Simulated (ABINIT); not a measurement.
# MgSe (F-43m) in ABINIT: single point with HSE06

Aim: the single point of MgSe with HSE06.

All numbers are computed with ABINIT 10.8.3 (patched build); they aren't measurements. Logs are shortened: lines on timing, memory, paths and dates and some standing lists are left out, and cuts for length are marked. The log counts tension as positive stress, the text compression.

**1. The structure**

The structure is cubic, space group F-43m (No. 216). Conventional cell: a = 5.938 Å, b = 5.938 Å, c = 5.938 Å, α = 90.00°, β = 90.00°, γ = 90.00°. Around Se (site symmetry -43m) lie 4 Mg at 2.57 Å. Mg (site symmetry -43m) is surrounded by 4 Se at 2.57 Å.

The cell comes from a database or a generator and needn't be the stable form of this composition.

**2. Single point, HSE06**

File run.abi:

```
# Pseudopotentials
pp_dirpath "./"
pseudos "Se_ONCV_PBE-1.2.upf, Mg_ONCV_PBE-1.2.upf"

# Structure
acell 3*1.0 Angstrom
rprim
     0.0000000000     2.9689276942     2.9689276942
     2.9689276942     0.0000000000     2.9689276942
     2.9689276942     2.9689276942     0.0000000000
ntypat 2
znucl 34 12
natom 2
typat 1 2
xred
     0.7500000000     0.7500000000     0.7500000000
     0.0000000000     0.0000000000     0.0000000000

# Plane-wave basis
ecut 32.0

# k points
kptopt 1
ngkpt 6 6 6
nshiftk 1
shiftk 0.0 0.0 0.0

# Exchange and correlation
ixc -428

# Bands and occupations
nband 10
occopt 1

# SCF cycle
nstep 60
diemac 6.0
toldfe 1.0e-7

# Output
iomode 3
prtwf 0
prtden 0
prteig 0
prtebands 0
enunit 1
```

Potentials or basis: SG15 NC PBE v1.2.

The run is started by

```console
mpirun --bind-to none -np 8 abinit run.abi > log 2>&1
```

run.abo:

```text
.Version 10.8.3 of ABINIT
 Symmetries : space group F-4 3 m (#216); Bravais cF (face-center cubic)
================================================================================
 Values of the parameters that define the memory need of the present run
     intxc =       0    ionmov =       0      iscf =       7    lmnmax =       6
     lnmax =       6     mgfft =      45  mpssoang =       3    mqgrid =    3001
     natom =       2  nloc_mem =       1    nspden =       1   nspinor =       1
    nsppol =       1      nsym =      24    n1xccc =       0    ntypat =       2
    occopt =       1   xclevel =       2
       mpw =        3119          nfft =       91125          nkpt =          16
================================================================================
================================================================================

--------------------------------------------------------------------------------
------------- Echo of variables that govern the present computation ------------
--------------------------------------------------------------------------------
 -outvars: echo values of preprocessed input variables --------
            acell      1.8897261259E+00  1.8897261259E+00  1.8897261259E+00 Bohr
              amu      7.89600000E+01  2.43050000E+01
           diemac      6.00000000E+00
             ecut      3.20000000E+01 Hartree
           enunit           1
              ixc        -428
                       outvar_i_n : Printing only first  50 k-points.
         kptrlatt        6    0    0      0    6    0      0    0    6
          kptrlen      4.76063337E+01
            natom           2
            nband          10
          nbandhf           8
            ngfft          45      45      45
             nkpt          16
           nkpthf         216
            nstep          60
             nsym          24
           ntypat           2
           prtden           0
        prtebands           0
           prteig           0
            prtwf           0
            rprim      0.0000000000E+00  2.9689276942E+00  2.9689276942E+00
                       2.9689276942E+00  0.0000000000E+00  2.9689276942E+00
                       2.9689276942E+00  2.9689276942E+00  0.0000000000E+00
          spgroup         216
           toldfe      1.00000000E-07 Hartree
            typat      1  2
          usefock           1
           xangst      4.4533915413E+00  4.4533915413E+00  4.4533915413E+00
                       0.0000000000E+00  0.0000000000E+00  0.0000000000E+00
            xcart      8.4156903445E+00  8.4156903445E+00  8.4156903445E+00
                       0.0000000000E+00  0.0000000000E+00  0.0000000000E+00
             xred      7.5000000000E-01  7.5000000000E-01  7.5000000000E-01
                       0.0000000000E+00  0.0000000000E+00  0.0000000000E+00
            znucl       34.00000   12.00000

================================================================================

 chkinp: Checking input parameters for consistency.

================================================================================
== DATASET  1 ==================================================================

--- !DatasetInfo
iteration_state: {dtset: 1, }
dimensions: {natom: 2, nkpt: 16, mband: 10, nsppol: 1, nspinor: 1, nspden: 1, mpw: 3119, }
cutoff_energies: {ecut:  32.0, pawecutdg:  -1.0, }
electrons: {nelect:   1.60000000E+01, charge:   0.00000000E+00, occopt:   1.00000000E+00, tsmear:   1.00000000E-02, }
meta: {optdriver: 0, ionmov: 0, optcell: 0, iscf: 7, paral_kgb: 0, }
...

 Real(R)+Recip(G) space primitive vectors, cartesian coordinates (Bohr,Bohr^-1):
 R(1)=  0.0000000  5.6104602  5.6104602  G(1)= -0.0891192  0.0891192  0.0891192
 R(2)=  5.6104602  0.0000000  5.6104602  G(2)=  0.0891192 -0.0891192  0.0891192
 R(3)=  5.6104602  5.6104602  0.0000000  G(3)=  0.0891192  0.0891192 -0.0891192
 Unit cell volume ucvol=  3.5320388E+02 bohr^3
 Angles (23,13,12)=  6.00000000E+01  6.00000000E+01  6.00000000E+01 degrees

 getcut: wavevector=  0.0000  0.0000  0.0000  ngfft=  45  45  45
         ecut(hartree)=     32.000   => boxcut(ratio)=   2.17771

--- Pseudopotential description ------------------------------------------------
- pspini: atom type   1  psp file is ./Se_ONCV_PBE-1.2.upf
12 -101130 2 -1 602                           pspcod,pspxc,lmax,lloc,mmax
     nproj     2     2     2

- pspini: atom type   2  psp file is ./Mg_ONCV_PBE-1.2.upf
12 -101130 1 -1 602                           pspcod,pspxc,lmax,lloc,mmax
     nproj     2     2     0

   2.45962571E+02                                ecore*ucvol(ha*bohr**3)
--------------------------------------------------------------------------------

================================================================================

--- !BeginCycle
iteration_state: {dtset: 1, }
solver: {iscf: 7, nstep: 60, nline: 4, wfoptalg: 0, }
tolerances: {toldfe: 1.00E-07, }
...

     iter   Etot(hartree)      deltaE(h)  residm     vres2
 ETOT  1  -62.236853240608    -6.224E+01 6.344E-02 7.506E+01
 ETOT  2  -63.887496368769    -1.651E+00 4.144E-04 3.428E+01
 ETOT  3  -63.893468799443    -5.972E-03 4.226E-04 2.247E+00
 ETOT  4  -63.893903092455    -4.343E-04 3.419E-04 9.914E-02
 ETOT  5  -63.893940102181    -3.701E-05 3.010E-05 1.589E-02
 ETOT  6  -63.893941837906    -1.736E-06 1.003E-05 3.073E-04
 ETOT  7  -63.893941947126    -1.092E-07 3.236E-06 5.540E-04
 ETOT  8  -63.893942003189    -5.606E-08 1.203E-06 1.561E-06
 ETOT  9  -63.893942011878    -8.690E-09 5.015E-07 4.700E-06

 At SCF step    9, etot is converged :
  for the second time, diff in etot=  8.690E-09 < toldfe=  1.000E-07

 Cartesian components of stress tensor (hartree/bohr^3)
  sigma(1 1)= -2.53214138E-05  sigma(3 2)=  0.00000000E+00
  sigma(2 2)= -2.53214138E-05  sigma(3 1)=  0.00000000E+00
  sigma(3 3)= -2.53214138E-05  sigma(2 1)=  0.00000000E+00

--- !ResultsGS
iteration_state: {dtset: 1, }
comment   : Summary of ground state results
lattice_vectors:
- [  0.0000000,   5.6104602,   5.6104602, ]
- [  5.6104602,   0.0000000,   5.6104602, ]
- [  5.6104602,   5.6104602,   0.0000000, ]
lattice_lengths: [   7.93439,    7.93439,    7.93439, ]
lattice_angles: [ 60.000,  60.000,  60.000, ] # degrees, (23, 13, 12)
lattice_volume:   3.5320388E+02
convergence: {deltae: -8.690E-09, res2:  4.700E-06, residm:  5.015E-07, diffor: null, }
etotal    :  -6.38939420E+01
entropy   :   0.00000000E+00
fermie    :   5.75293820E-02
cartesian_stress_tensor: # hartree/bohr^3
- [ -2.53214138E-05,   0.00000000E+00,   0.00000000E+00, ]
- [  0.00000000E+00,  -2.53214138E-05,   0.00000000E+00, ]
- [  0.00000000E+00,   0.00000000E+00,  -2.53214138E-05, ]
pressure_GPa:   7.4498E-01
xred      :
- [  7.5000E-01,   7.5000E-01,   7.5000E-01, Se]
- [  0.0000E+00,   0.0000E+00,   0.0000E+00, Mg]
cartesian_forces: # hartree/bohr
- [ -0.00000000E+00,  -0.00000000E+00,  -0.00000000E+00, ]
- [ -0.00000000E+00,  -0.00000000E+00,  -0.00000000E+00, ]
force_length_stats: {min:   0.00000000E+00, max:   0.00000000E+00, mean:   0.00000000E+00, }
...

 Integrated electronic density in atomic spheres:
 ------------------------------------------------
 Atom  Sphere_radius  Integrated_density
    1        2.00000          3.34696444
    2        2.00000          8.28040889
================================================================================

 ----iterations are completed or convergence reached----

 Mean square residual over all n,k,spin=   59.682E-10; max=  50.149E-08
 reduced coordinates (array xred) for    2 atoms
       0.750000000000      0.750000000000      0.750000000000
       0.000000000000      0.000000000000      0.000000000000
 rms dE/dt=  0.0000E+00; max dE/dt=  0.0000E+00; dE/dt below (all hartree)
    1       0.000000000000      0.000000000000      0.000000000000
    2       0.000000000000      0.000000000000      0.000000000000

 cartesian coordinates (angstrom) at end:
    1      4.45339154130000     4.45339154130000     4.45339154130000
    2      0.00000000000000     0.00000000000000     0.00000000000000

 cartesian forces (hartree/bohr) at end:
    1     -0.00000000000000    -0.00000000000000    -0.00000000000000
    2     -0.00000000000000    -0.00000000000000    -0.00000000000000
 frms,max,avg= 0.0000000E+00 0.0000000E+00   0.000E+00  0.000E+00  0.000E+00 h/b

 cartesian forces (eV/Angstrom) at end:
    1     -0.00000000000000    -0.00000000000000    -0.00000000000000
    2     -0.00000000000000    -0.00000000000000    -0.00000000000000
 frms,max,avg= 0.0000000E+00 0.0000000E+00   0.000E+00  0.000E+00  0.000E+00 e/A
 length scales=  1.889726125908  1.889726125908  1.889726125908 bohr
              =  1.000000000000  1.000000000000  1.000000000000 angstroms
 Fermi (or HOMO) energy (eV) =   1.56545   Average Vxc (eV)=  -6.92744
 Eigenvalues (   eV  ) for nkpt=  16  k points:
 kpt#   1, nband= 10, wtk=  0.00463, kpt=  0.0000  0.0000  0.0000 (reduced coord)
 -77.67223  -41.76571  -41.76571  -41.76571  -11.13617    1.56545    1.56545    1.56545
   5.09369    9.79836
 prteigrs : prtvol=0 or 1, do not print more k-points.

--- !EnergyTerms
iteration_state     : {dtset: 1, }
comment             : Components of total free energy in Hartree
kinetic             :  2.79399240391160E+01
hartree             :  2.07887520375907E+01
xc                  : -7.19792720497724E+00
Ewald energy        : -3.20728393491502E+01
psp_core            :  6.96375628317013E-01
local_psp           : -6.53374847784892E+01
non_local_psp+x     : -8.71074238428540E+00
total_energy        : -6.38939420118783E+01
...

--- !EnergyTermsDC
iteration_state     : {dtset: 1, }
comment             : '"Double-counting" decomposition of free energy'
band_energy         : -1.56877552866094E+01
Ewald energy        : -3.20728393491502E+01
psp_core            :  6.96375628317013E-01
xc_dc               : -1.68297488740616E+01
total_energy_dc     : -6.38939678815041E+01
...

 Cartesian components of stress tensor (hartree/bohr^3)
  sigma(1 1)= -2.53214138E-05  sigma(3 2)=  0.00000000E+00
  sigma(2 2)= -2.53214138E-05  sigma(3 1)=  0.00000000E+00
  sigma(3 3)= -2.53214138E-05  sigma(2 1)=  0.00000000E+00

-Cartesian components of stress tensor (GPa)         [Pressure=  7.4498E-01 GPa]
- sigma(1 1)= -7.44981713E-01  sigma(3 2)=  0.00000000E+00
- sigma(2 2)= -7.44981713E-01  sigma(3 1)=  0.00000000E+00
- sigma(3 3)= -7.44981713E-01  sigma(2 1)=  0.00000000E+00

== END DATASET(S) ==============================================================
================================================================================

 -outvars: echo values of variables after computation  --------
            acell      1.8897261259E+00  1.8897261259E+00  1.8897261259E+00 Bohr
           etotal     -6.3893942012E+01
            fcart     -0.0000000000E+00 -0.0000000000E+00 -0.0000000000E+00
                      -0.0000000000E+00 -0.0000000000E+00 -0.0000000000E+00
            rprim      0.0000000000E+00  2.9689276942E+00  2.9689276942E+00
                       2.9689276942E+00  0.0000000000E+00  2.9689276942E+00
                       2.9689276942E+00  2.9689276942E+00  0.0000000000E+00
           strten     -2.5321413751E-05 -2.5321413751E-05 -2.5321413751E-05
                       0.0000000000E+00  0.0000000000E+00  0.0000000000E+00
           xangst      4.4533915413E+00  4.4533915413E+00  4.4533915413E+00
                       0.0000000000E+00  0.0000000000E+00  0.0000000000E+00
             xred      7.5000000000E-01  7.5000000000E-01  7.5000000000E-01
                       0.0000000000E+00  0.0000000000E+00  0.0000000000E+00
 Calculation completed.
```

It took 34 min on 8 MPI ranks of Arm Neoverse V1, shared host; peak memory 1.6 GiB.

Results:

| Property | Result |
| --- | --- |
| Free energy | -1738.6427 eV |
| Pressure | 0.7 GPa |
| Band gap on the k mesh | 3.53 eV, direct |
| Valence electrons inside the program's atomic spheres | Se 3.35; Mg 8.28 |

Levels at points of the mesh, in eV from the valence-band top:
| k point | band 4 | band 5 | band 6 | band 7 | band 8 | band 9 | band 10 |
| --- | --- | --- | --- | --- | --- | --- | --- |
| (0.00, 0.00, 0.00) | -43.33 | -12.70 | 0.00 | 0.00 | 0.00 | 3.53 | 8.23 |
| (0.50, 0.00, 0.00) | -43.33 | -12.06 | -3.51 | -0.40 | -0.40 | 5.18 | 7.98 |
| (0.50, 0.50, 0.00) | -43.33 | -11.85 | -3.21 | -1.21 | -1.21 | 4.22 | 5.83 |

Caveat: Libxc's HSE differs a little from that of other programs; the potentials were made for another functional, which shifts forces and pressure.
